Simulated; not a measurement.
## SrAlF5: gradients before and after relaxing the atoms

Start: a measured structure from the Crystallography Open Database (COD), taken as it stands.

Space group P2_1/c (No. 14); a = 8.9574, b = 7.4614, c = 13.4630 Å, β = 127.42°.

| site | Wyckoff | site symmetry | x | y | z |
| --- | --- | --- | --- | --- | --- |
| Sr1 | 4e | 1 | 0.7567 | 0.7797 | 0.0378 |
| Sr5 | 4e | 1 | 0.3222 | 0.7211 | 0.1392 |
| Al9 | 4e | 1 | 0.8039 | 0.6978 | 0.3132 |
| Al13 | 4e | 1 | 0.2003 | 0.7961 | 0.3354 |
| F17 | 4e | 1 | 0.9552 | 0.8152 | 0.2857 |
| F21 | 4e | 1 | 0.6144 | 0.7313 | 0.1518 |
| F25 | 4e | 1 | 0.0985 | 0.6644 | 0.1966 |
| F29 | 4e | 1 | 0.2575 | 0.6115 | 0.4373 |
| F33 | 4e | 1 | 0.4201 | 0.7826 | 0.3613 |
| F37 | 4e | 1 | 0.0139 | 0.3182 | 0.5241 |
| F41 | 4e | 1 | 0.7221 | 0.8912 | 0.3489 |
| F45 | 4e | 1 | 0.2721 | 0.9491 | 0.4573 |
| F49 | 4e | 1 | 0.1333 | 0.9902 | 0.2254 |
| F53 | 4e | 1 | 0.3489 | 0.4360 | 0.6680 |

One atom of each set is listed.

The numbers come from a DFT calculation (PBE, plane waves and PAW, scalar-relativistic, 420 eV cutoff, Γ-centred 3×3×2 k-points, Fermi–Dirac smearing 0.02 eV).

The largest force at the start is 0.40 eV/Å. Relaxing the ions at fixed cell moves them by 0.049 Å at most (atom 33, F) and 0.033 Å rms.

```
site  moved (Å)               first shell before                first shell after  V_zz before (10²¹ V/m²)  η before
 Sr1      0.048               9 F at 2.49–2.69 Å               9 F at 2.49–2.67 Å                    -1.24      0.87
 Sr5      0.013               9 F at 2.51–2.74 Å               9 F at 2.50–2.72 Å                    -2.47      0.60
 Al9      0.006               6 F at 1.77–1.83 Å               6 F at 1.79–1.85 Å                    -1.41      0.53
Al13      0.045               6 F at 1.77–1.89 Å               6 F at 1.79–1.90 Å                    -1.43      0.18
 F17      0.034  2 Al at 1.83–1.87 Å, angle 138°  2 Al at 1.83–1.89 Å, angle 139°                     9.38      0.45
 F21      0.044                   1 Al at 1.78 Å                   1 Al at 1.80 Å                     5.23      0.95
 F33      0.049                   1 Al at 1.78 Å                   1 Al at 1.79 Å                     6.20      0.52
 F37      0.031                   1 Al at 1.77 Å                   1 Al at 1.79 Å                     6.54      0.53
 F49      0.013  2 Al at 1.83–1.89 Å, angle 150°  2 Al at 1.84–1.90 Å, angle 149°                    10.51      0.17
 F53      0.015                   1 Al at 1.83 Å                   1 Al at 1.85 Å                     5.02      0.12
```

(1) How do the gradients change?

Answers

(1) 

| site | V_zz after | η after | change of V_zz |
| --- | --- | --- | --- |
| Sr1 | -1.03 | 0.60 | +0.21 |
| Sr5 | -2.16 | 0.73 | +0.31 |
| Al9 | -1.31 | 0.55 | +0.10 |
| Al13 | -1.39 | 0.23 | +0.04 |
| F17 | 9.58 | 0.42 | +0.20 |
| F21 | 5.43 | 0.90 | +0.20 |
| F33 | 6.36 | 0.49 | +0.16 |
| F37 | 6.80 | 0.49 | +0.26 |
| F49 | 10.46 | 0.21 | -0.05 |
| F53 | 5.23 | 0.18 | +0.21 |

The largest change of V_zz is on Sr5, from -2.47 to -2.16. The whole tensor moves most on Sr1, by 0.53 along its most changed direction. In per cent, |V_zz| changes by -17 to -12 on Sr, -7 to -3 on Al, 0 to +4 on F (all sites that start above 0.5). Where |V_zz| stays above 0.1, η moves most on Sr1, from 0.87 to 0.60. The table leaves out 4 of the 14 sites, with |V_zz| up to 7.13; their tensors move by 0.39 at most along any direction. The statements above cover all sites.

Without spin–orbit coupling (the program notes it for Sr) the gradients can shift by some per cent, and by up to a factor of two, as the program warns.

Time and hardware: of two timed runs behind this (inputs of 56 atoms), the shorter took 56 s of wall time and the longer 2.2 min, on 4 threads of Arm Neoverse V2. Launch command: `dft run input.yaml --threads 4 --pin off --max-ram 8192MiB --backend cpu --events-out ev --progress --plain --runs-dir out`. The hosts were shared, so the times are rough. The program was a development build.
